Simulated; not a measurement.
Runs of the program on SrCu2As2. It takes space group I4/mmm (No. 139, tetragonal). Conventional cell: a = 4.186 Å, b = 4.186 Å, c = 10.822 Å, α = 90.00°, β = 90.00°, γ = 90.00°. Around Sr (site symmetry 4/mmm) lie 8 As at 3.28 Å and 8 Cu at 3.42 Å. Around As (site symmetry 4mm) lie 4 Cu at 2.46 Å and 1 As at 2.81 Å. Cu (site symmetry -4m2) has 4 As at 2.46 Å as nearest neighbours. The cell is a database's computed one.

```tsv
task	level	spin	cell	k mesh	cutoff (eV)	points for each segment of the path	gap on the mesh (eV)	pressure (GPa)	relaxed volume (Å³/atom)	largest force (eV/Å)
relaxation of cell and atoms	revPBE	off	relaxed	9 × 9 × 9	420	-	-	0.0	19.96	-
band structure	PBEsol	SOC, no magnetisation	as given	7 × 7 × 7	420	14	none	-2.2	-	(a)
band structure	r2SCAN	off	as given	9 × 9 × 9	500	14	none	0.1	-	-
relaxation of cell and atoms	RPBE	off	relaxed	9 × 9 × 9	420	-	-	0.0	20.16	-
band structure	revPBE	off	as given	9 × 9 × 9	420	14	none	3.9	-	0.24
relaxation of cell and atoms	BLYP	off	relaxed	9 × 9 × 9	420	-	-	0.0	20.86	-
band structure	BLYP	off	as given	9 × 9 × 9	420	14	none	6.9	-	(b)
band structure	RPBE	off	as given	9 × 9 × 9	420	14	none	4.6	-	0.27
```

Alike in all rows: potentials or basis built-in PAW; smearing fermi-dirac 0.05 eV.

Task: Estimate the missing entries.

Result: (a) 0.04; (b) 0.29.

Caveats: the PAW data sets come from PBE, with cores solved anew for the run's functional, which leaves a small shift of forces and pressure; the plane-wave basis is chosen anew once the cell has moved, so the energies of steps on either side of that aren't comparable (some runs).

A k mesh can miss the band edges, and rows without SOC leave out spin-orbit coupling on As, Sr.

A gap of «none» marks a metal or a gap under the smearing width.

Runs at the PBE level aren't shown here.

Timing: 8 timed runs behind this (inputs of 5 atoms) needed 14 s to 2.7 min of wall time each (median 27 s), on 2 threads of Intel Xeon Platinum 8488C (Sapphire Rapids). Among them: RPBE band structure, 14 s; BLYP band structure, 14 s; r2SCAN band structure, 25 s; revPBE cell relaxation, 29 s; BLYP cell relaxation, 53 s; PBEsol band structure with spin-orbit coupling, 2.7 min. The times give a sense of scale, and aren't a controlled comparison. The hosts were shared, so the times are rough. The program was a development build.
